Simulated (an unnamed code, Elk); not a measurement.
Density of states of LaAs

Space group Fm-3m (No. 225). a = 6.125 Å, b = 6.125 Å, c = 6.125 Å, α = 90.00°, β = 90.00°, γ = 90.00°
```json
{"atom": "La", "site": "4a", "symmetry": "m-3m", "x": "0.0000", "y": "0.0000", "z": "0.0000"}
{"atom": "As", "site": "4b", "symmetry": "m-3m", "x": "0.5000", "y": "0.0000", "z": "0.0000"}
```

The runs use the primitive cell with vectors (0.000, 3.062, 3.062), (3.062, 0.000, 3.062), (3.062, 3.062, 0.000) Å, to which the k mesh refers.

The cell is COD entry 9008656, as deposited and not checked against the literature; nothing was relaxed.

No spin–orbit coupling, which matters for the heavy atoms here.

These are results of DFT, PBE, all-electron APW+lo, Dirac cores, scalar-relativistic bands in Elk 11.2.3 with local patches, not measurements.

Settings: a Γ-centred 9×9×9 k mesh, Fermi–Dirac smearing of 0.0816 eV, R·Kmax = 8 on the mean sphere radius, lmax = 10, no spin polarisation; local orbitals for empty d or f shells were added to the species files; the unnamed code's LAPW agrees with Elk's plain run of this crystal in finding no gap (where the two part, Elk's levels and gaps are left out).

States per eV and cell, averaged over 0.6 eV, from -9.6 to 5.9 eV, with energies (bin centres) from the Fermi level; empty bins are left out. The partial columns, the largest 5 alone, are parts inside the muffin-tin spheres by angular momentum, or the part between the spheres (interstitial), summed over atoms of an element.

| E (eV) | total | La f | interstitial | La d | As p | As s |
| --- | --- | --- | --- | --- | --- | --- |
| -9.4 | 1.80 | 0.00 | 0.43 | 0.03 | 0.00 | 1.23 |
| -8.8 | 1.57 | 0.01 | 0.35 | 0.02 | 0.00 | 1.08 |
| -8.2 | 0.02 | 0.00 | 0.00 | 0.00 | 0.00 | 0.01 |
| -3.0 | 0.38 | 0.00 | 0.21 | 0.03 | 0.11 | 0.00 |
| -2.4 | 1.54 | 0.01 | 0.82 | 0.12 | 0.49 | 0.01 |
| -1.9 | 1.86 | 0.02 | 0.88 | 0.21 | 0.65 | 0.01 |
| -1.3 | 4.23 | 0.07 | 1.90 | 0.53 | 1.55 | 0.01 |
| -0.7 | 2.09 | 0.10 | 0.91 | 0.22 | 0.78 | 0.00 |
| -0.1 | 0.30 | 0.03 | 0.12 | 0.03 | 0.12 | 0.00 |
| 0.5 | 0.26 | 0.02 | 0.13 | 0.07 | 0.02 | 0.00 |
| 1.0 | 0.75 | 0.13 | 0.35 | 0.18 | 0.06 | 0.00 |
| 1.6 | 1.70 | 0.56 | 0.66 | 0.34 | 0.09 | 0.00 |
| 2.2 | 4.37 | 3.00 | 0.84 | 0.41 | 0.05 | 0.00 |
| 2.8 | 16.29 | 14.66 | 1.05 | 0.44 | 0.04 | 0.00 |
| 3.3 | 4.26 | 2.97 | 0.51 | 0.61 | 0.10 | 0.02 |
| 3.9 | 3.24 | 0.85 | 0.86 | 1.26 | 0.13 | 0.05 |
| 4.5 | 3.38 | 0.45 | 1.00 | 1.53 | 0.24 | 0.04 |
| 5.1 | 2.86 | 0.21 | 0.84 | 1.40 | 0.23 | 0.06 |
| 5.7 | 2.27 | 0.14 | 0.79 | 0.86 | 0.19 | 0.14 |

(1) Which of the resolved shells contributes most within 0.3 eV of the Fermi level?

## Answers

(1) As p, with 26 % of all states there; La d follows with 16 %.

Wall time with 2 atoms in the input: unnamed code, 9.5 s on one thread (processor not recorded). Some hosts were shared, and the unnamed code was a development build.
